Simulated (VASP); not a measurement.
Here is a VASP 6.6.1 calculation.

The input INCAR:

```
SYSTEM = TaC
PREC     = Accurate       ! precision mode
ENCUT    = 550            ! plane-wave cutoff, eV
EDIFF    = 1E-6           ! SCF threshold, eV
ISMEAR   = 0              ! smearing method
SIGMA    = 0.02           ! smearing width, eV
LREAL    = .False.        ! projectors in reciprocal space
LASPH    = .True.         ! aspherical terms in the spheres
NELM     = 60             ! most SCF steps
ALGO     = Normal         ! electronic algorithm
ISIF     = 2              ! what is computed and relaxed
LWAVE    = .False.        ! write WAVECAR
LCHARG   = .True.         ! write CHGCAR
GGA      = PE             ! functional
LELF     = .True.         ! ELF
LVHAR    = .True.
```

File KPOINTS:

```
Automatic mesh
0
Gamma
  10 10 10
  0 0 0
```

POSCAR

```
TaC
1.0
    0.0000000000      2.2230000000      2.2230000000
    2.2230000000      0.0000000000      2.2230000000
    2.2230000000      2.2230000000      0.0000000000
Ta C
1 1
Direct
    0.0000000000      0.0000000000      0.0000000000
    0.5000000000      0.5000000000      0.5000000000
```

Potentials or basis: VASP PAW PBE potentials, release 64 (Ta_sv_GW, C_GW).

Command:

```bash
$ cat potpaw_PBE.64/Ta_sv_GW/POTCAR potpaw_PBE.64/C_GW/POTCAR > POTCAR
$ mpirun -np 1 vasp_std > vasp.out
```

Problem. What does it give for the band gap on the k mesh?

Solution. None (metal or under the smearing width).

Problem. Predict the pressure.

Solution. 6.5 GPa.

The run has no spin-orbit coupling, so splittings on Ta are missing.

The PBE single point behind this (2 atoms in its input) took 29 s (wall time) on one MPI rank of AMD EPYC 7571. The host was shared, so the time is rough.
